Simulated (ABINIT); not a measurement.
**CuO (Tenorite): single point with PBEsol**

The system is CuO (Tenorite).

```
Cu O
1.0
     2.34185   -1.71130    0.00000
     2.34185    1.71130    0.00000
    -0.85003    0.00000    5.05787
Cu O
2 2
Direct
  0.50000 0.00000 0.50000
  0.00000 0.50000 0.00000
  0.41840 0.58160 0.75000
  0.58160 0.41840 0.25000
```

* Program: ABINIT 10.8.3 (patched build)
* Task: single point
* Functional: PBEsol
* Potentials or basis: PseudoDojo NC SR PBEsol v0.4.1 standard
* Cutoff: 1143 eV
* k mesh: 8 × 8 × 4
* Occupations: fermi-dirac, width 0.05 eV
* Spin: no spin polarisation

```
Pressure                                              : -4.0 GPa
Largest force                                         : 0.388 eV/Å
Band gap on the k mesh                                : none (metal or under the smearing width)
Valence electrons inside the program's atomic spheres : Cu 17.30; O 6.18
```

Forces on the atoms (eV/Å):
```
Cu   0.000  0.000  0.000
Cu   0.000  0.000  0.000
O    0.000 -0.388  0.000
O    0.000  0.388  0.000
```

Stress tensor (GPa, compression positive):
```
-4.71  0.00 -0.36
 0.00 -1.39  0.00
-0.36  0.00 -6.02
```

Levels at points of the mesh, in eV from the Fermi level:
| k point | band 22 | band 23 | band 24 | band 25 | band 26 | band 27 | band 28 | band 29 |
| --- | --- | --- | --- | --- | --- | --- | --- | --- |
| (0.00, 0.00, 0.00) | -2.14 | -2.08 | -1.58 | 0.21 | 0.93 | 1.62 | 5.84 | 8.03 |
| (0.50, 0.00, 0.00) | -1.53 | -1.48 | -1.33 | -0.02 | 0.23 | 4.69 | 6.14 | 6.83 |
| (0.50, 0.50, 0.00) | -2.04 | -1.66 | -1.13 | -0.61 | 1.05 | 3.16 | 6.93 | 8.35 |
| (0.00, 0.00, 0.50) | -2.17 | -1.47 | -1.47 | 0.22 | 0.22 | 3.82 | 3.82 | 11.51 |
| (0.50, 0.00, 0.50) | -2.06 | -1.66 | -1.52 | -0.08 | 0.74 | 4.95 | 6.41 | 7.86 |
| (0.50, 0.50, 0.50) | -1.60 | -1.23 | -1.23 | -0.44 | -0.44 | 5.05 | 5.05 | 8.86 |

Run time: 92 s on 4 MPI ranks on Arm Neoverse V1, with other jobs on the host, peak memory 0.4 GiB a rank.

Caveat: the run has no spin polarisation; semilocal functionals often make such compounds metallic where correlation or magnetic order opens a gap, which also shifts bond lengths. With open d or f shells a metallic result of PBEsol can be an artefact of self-interaction; +U or a hybrid may open a gap.
